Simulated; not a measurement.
## How far is PAW off for AlAs?

```yaml
crystal:
  lattice:
    - [0.02830, 2.84455, 2.84455]
    - [2.84455, 0.02830, 2.84455]
    - [2.84455, 2.84455, 0.02830]
  atoms:
    - { symbol: Al, position: [0.00000, 0.00000, 0.00000] }
    - { symbol: As, position: [0.75000, 0.75000, 0.75000] }
```

Atom numbers follow the list: Al1, As2.

The cell is COD entry 1540257, as deposited and not checked against the literature; nothing was relaxed. The listed cell was then made from it by scaling, straining or moving an atom.

Levels of theory: DFT, PBE, PAW with the program's default frozen-core files, scalar-relativistic; DFT, PBE, all-electron PAW with datasets made for the crystal, scalar-relativistic; DFT, PBE, all-electron LAPW, scalar-relativistic.

For PAW: a Γ-centred 10×10×10 k mesh, Fermi–Dirac smearing of 0.05 eV, cutoff 420 eV, no spin polarisation. The crystal-made all-electron datasets (AE datasets) take a cutoff of 180 eV at this cell. LAPW targets a basis error of 0.5 meV/atom. The runs share mesh, smearing and spin set-up. Plane-wave (PAW) pressures include the program's estimate of the Pulay term.

Stress and pressure are positive in compression.

The change that made this cell: equal xy, yz and zx engineering shear strains of +1 %.

```tsv
quantity	PAW	AE datasets	LAPW
pressure (GPa)	2.62	2.59	2.60
stress yz (GPa)	-0.77	-0.77	-0.77
stress xz (GPa)	-0.77	-0.77	-0.77
stress xy (GPa)	-0.77	-0.77	-0.77
force on Al1, z (eV/Å)	-0.079	-0.079	-0.079
force on As2, x (eV/Å)	0.079	0.079	0.079
band gap (eV)	1.423	1.421	1.421
field gradient Vzz at Al1 (10²¹ V/m²)	0.29	0.28	–
field gradient Vzz at As2 (10²¹ V/m²)	0.99	0.99	–
```

PAW's pressure differs from the LAPW value by +0.02 GPa.

Timing: 3 timed runs behind this (inputs of 2 atoms) needed 7.7 to 52 s of wall time each, on one thread of Arm Neoverse V1. Launch command: `dft run input.yaml --threads 1 --pin off --max-ram 3072MiB --backend cpu --events-out ev --progress --plain --runs-dir out`. The hosts were shared, and the program was a development build.
